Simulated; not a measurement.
# SnP: the cost of one run

Program: an electronic-structure code. Level of theory: DFT PBE, scalar-relativistic, plane waves, PAW. These are calculated values, not measurements.

4 further runs of the same task are left out: 4 set aside as unsound or not needed.

## 1. The starting structure

The structure is tetragonal, space group I4mm (No. 107). The conventional cell has a = 3.866 Å, b = 3.866 Å, c = 6.104 Å, α = 90.00°, β = 90.00°, γ = 90.00°. Around Sn (site symmetry 4mm) lie 5 P at 2.64 to 2.77 Å. P (site symmetry 4mm) is surrounded by 5 Sn at 2.64 to 2.77 Å.

Coordinates:

```cif
data_structure
_symmetry_space_group_name_H-M 'I4mm'
_symmetry_Int_Tables_number 107
_cell_length_a 3.8658
_cell_length_b 3.8658
_cell_length_c 6.1044
_cell_angle_alpha 90.000
_cell_angle_beta 90.000
_cell_angle_gamma 90.000
_cell_volume 91.23
loop_
_atom_site_label
_atom_site_type_symbol
_atom_site_symmetry_multiplicity
_atom_site_Wyckoff_symbol
_atom_site_fract_x
_atom_site_fract_y
_atom_site_fract_z
_atom_site_occupancy
Sn1 Sn 2 a 0.50000 0.50000 0.49817 1
P1 P 2 a 0.00000 0.00000 0.42983 1
```

This cell was relaxed beforehand with the same method: volume 22.81 Å³/atom, gap on the mesh none (metal).

## 2. The scan

The energy is mapped over the lattice constants a and c of the conventional cell.

First coordinate, lattice constant a (and b): 5 values from 3.750 to 3.982 Å. Second coordinate, lattice constant c: 5 values from 5.799 to 6.410 Å.

Nothing else is relaxed (fractional coordinates fixed). Energies count from the relaxed crystal. Points are written as (first, second).

## 3. Point (3.750 Å, 5.952 Å)

input.yaml

```yaml
crystal:
  lattice:
    - [-1.8749, 1.8749, 2.9759]
    - [1.8749, -1.8749, 2.9759]
    - [1.8749, 1.8749, -2.9759]
  atoms:
    - { symbol: Sn, position: [0.998166219, 0.998166219, 0.0] }
    - { symbol: P, position: [0.429833781, 0.429833781, 0.0] }
basis:
  ecutwfc: 420
kpoints:
  mp_grid: { grid: [16, 16, 16] }
hamiltonian:
  xc: pbe
scf:
  occupations: { method: gaussian, width: 0.15 }
output:
  forces: true
  stress: true
  eigenvalues: true
  write_density: true
  write_potential: true
  elf: true
  volumetric_format: npy
```

Launch:

```bash
$ dft run input.yaml --threads 1 --pin off --max-ram 2048MiB --backend cpu --events-out ev --progress --plain --runs-dir out
```

What time and memory should one allow on 1 thread of Arm Neoverse V2, shared host?

About 23 s, with a peak of 0.49 GiB.
